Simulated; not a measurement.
**Deforming AgBr**

```
Ag Br
1.0
     0.00000    2.88605    2.88605
     2.88605    0.00000    2.88605
     2.88605    2.88605    0.00000
Ag Br
1 1
Direct
  0.50000 0.50000 0.50000
  0.00000 0.00000 0.00000
```

Atom numbers follow the list: Ag1, Br2.

The cell is COD entry 9011682, as deposited and not checked against the literature; nothing was relaxed.

These are results of an electronic-structure code, DFT, PBEsol, all-electron LAPW, scalar-relativistic, not measurements.

Sampling and basis: a Γ-centred 7×7×7 k mesh, Fermi–Dirac smearing of 0.02 eV, basis error target 0.5 meV/atom, no spin polarisation.

The unchanged cell is at -2.33 GPa.

Semilocal functionals give too small gaps.

x, y and z are the Cartesian axes of the cell as listed; fractional coordinates follow a strain, and an engineering shear is twice the off-diagonal strain component.

Task: One change gave: energy change under 1 meV/atom; stress change (xx, yy, zz, yz, xz, xy) 0.00, 0.00, 0.00, 0.08, 0.08, 0.08 GPa, compression positive; gap on the k mesh 0.58 → 0.57 eV. Which change was it?
A. equal xy, yz and zx engineering shear strains of -2 %
B. equal xy, yz and zx engineering shear strains of +1 %
C. equal xy, yz and zx engineering shear strains of +2 %
D. equal xy, yz and zx engineering shear strains of -1 %

Result: D. For equal xy, yz and zx engineering shear strains of -2 %: energy change under 1 meV/atom; stress change (xx, yy, zz, yz, xz, xy) 0.00, 0.00, 0.00, 0.16, 0.16, 0.16 GPa, compression positive; gap on the k mesh 0.58 → 0.57 eV. For equal xy, yz and zx engineering shear strains of +1 %: energy change under 1 meV/atom; stress change (xx, yy, zz, yz, xz, xy) 0.00, 0.00, 0.00, -0.08, -0.08, -0.08 GPa, compression positive; gap on the k mesh 0.58 → 0.57 eV. For equal xy, yz and zx engineering shear strains of +2 %: energy change under 1 meV/atom; stress change (xx, yy, zz, yz, xz, xy) 0.00, 0.00, 0.00, -0.16, -0.16, -0.16 GPa, compression positive; gap on the k mesh 0.58 → 0.56 eV.

Timing: 4 timed runs behind this (inputs of 2 atoms) needed 14 s of wall time each, on one thread of Arm Neoverse V2. Launch command: `dft run input.yaml --threads 1 --pin off --max-ram 3072MiB --backend cpu --events-out ev --progress --plain --runs-dir out`. The hosts were shared, so the times are rough. The program was a development build.
